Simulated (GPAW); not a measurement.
The system is NbRu.

```
Ru Nb
1.0
     3.00000    0.00000    0.00000
     0.00000    3.00000    0.00000
     0.00000    0.00000    3.38000
Ru Nb
1 1
Direct
  0.50000 0.50000 0.50000
  0.00000 0.00000 0.00000
```

```yaml
Program: GPAW 26.7.0
Task: relaxation of cell and atoms
Functional: PBEsol
Dispersion: D3(BJ)
Potentials_or_basis: PAW data sets generated in the run's folder for this functional
Cutoff: 600 eV
Basis: pw
k_mesh: 8 × 8 × 7
Occupations: fermi-dirac, width 0.05 eV
Spin: no spin polarisation
```

At the start: pressure -4.0 GPa; volume 15.21 Å³/atom.

Q: Where does the relaxation end?

A: Over 5 steps the energy falls by 3.1 meV/atom and the volume is 14.98 Å³/atom (-1.5 %); space group P4/mmm (No. 123, to 0.05 Å).

The path:
```
step  energy change (eV)  largest force (eV/Å)  pressure (GPa)  volume (Å³)
   1              0.0000                0.0000           -4.04        30.42
   2             -0.0046                0.0000           -1.93        30.17
   3             -0.0060                0.0000            0.07        29.95
   4             -0.0060                0.0000            0.05        29.95
   5             -0.0061                0.0000            0.00        29.95
```

Final structure:
```cif
data_structure
_symmetry_space_group_name_H-M 'P 1'
_symmetry_Int_Tables_number 1
_cell_length_a 2.9799
_cell_length_b 2.9799
_cell_length_c 3.3730
_cell_angle_alpha 90.000
_cell_angle_beta 90.000
_cell_angle_gamma 90.000
_cell_volume 29.95
loop_
_atom_site_label
_atom_site_type_symbol
_atom_site_fract_x
_atom_site_fract_y
_atom_site_fract_z
_atom_site_occupancy
Ru1 Ru 0.50000 0.50000 0.50000 1
Nb1 Nb 0.00000 0.00000 0.00000 1
```

Caveat: the real-space grid changes only in steps as the cell moves; pairwise dispersion overbinds metals, which lowers pressure and volume.

The PBEsol+D3(BJ) cell relaxation behind this (2 atoms in its input) needed 2 min on one thread of Arm Neoverse V2. The host was shared with other jobs, which can slow a run.
